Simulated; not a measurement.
**Na7NbO6 — electric field gradients**

The cell is a Materials Project structure (computed, not necessarily an observed phase), atoms as given.

Space group R3:H (No. 146); a = 6.4791, c = 15.7155 Å, γ = 120.00°.

```csv
site,Wyckoff,site symmetry,x,y,z
Na1,9b,1,0.7331,0.6759,0.5570
Na2,9b,1,0.3148,0.3910,0.4377
Na5,3a,3.,0.0000,0.0000,0.3429
Nb,3a,3.,0.0000,0.0000,0.9966
O9,9b,1,0.7042,0.6205,0.4048
O10,9b,1,0.3369,0.4079,0.5903
```

One atom of each set is listed; the run and its k-mesh use a cell of 14 atoms with edges of 6.44, 6.44, 6.44 Å.

Method: Kohn–Sham DFT, r2SCAN, plane waves and PAW, scalar-relativistic, 500 eV cutoff, Γ-centred 4×4×4 k-points, Fermi–Dirac smearing 0.02 eV.

Conventions: |V_zz| ≥ |V_yy| ≥ |V_xx|, η = (V_xx − V_yy)/V_zz, C_Q = eQV_zz/h.

23Na: I = 3/2, Q = 104.0 mb; ⁹³Nb: I = 9/2, Q = -320.0 mb; 17O: I = 5/2, Q = -25.58 mb. Nuclear quadrupole moments: year-2017 set (Pyykkö).

```csv
site,atoms,first shell,"V_xx, V_yy, V_zz (10²¹ V/m²)",η,C_Q (MHz)
Na1,3,4 O at 2.29–2.41 Å; also 1 O at 2.97 Å,"0.18, 1.69, -1.87",0.81,-4.71
Na2,3,4 O at 2.26–2.40 Å; also 1 O at 2.97 Å,"0.29, 1.32, -1.61",0.64,-4.06
Na5,1,6 O at 2.44–2.77 Å; also 6 Na at 2.76–2.77 Å,"-0.77, -0.77, 1.53",0.00,3.86
Nb,1,6 O at 2.04–2.11 Å,"-0.97, -0.97, 1.94",0.00,-15.0
O9,3,"1 Nb at 2.11 Å, 5 Na at 2.26–2.44 Å","-0.073, -2.16, 2.23",0.93,-1.38
O10,3,"1 Nb at 2.04 Å, 4 Na at 2.29–2.40 Å","-0.17, -1.15, 1.32",0.74,-0.818
```

An axis of threefold or higher order runs through Na5 and Nb, so V_zz lies along it and η is zero.

The largest force is 0.5 eV/Å, so the atoms aren't at the calculated equilibrium and relaxing them would move these values. Without spin–orbit coupling (the program notes it for Nb) the gradients can shift by some per cent, and by up to a factor of two, as the program warns. Where η is near 1 the sign of V_zz means little.

Hardware: 1 thread of Arm Neoverse V1 (aarch64; 8 cores open to the job, memory cap 2.5 GiB, no GPU), a shared host with a load of 0.5 a core. Wall time 51 s, CPU time 51 s, peak memory 0.89 GiB.
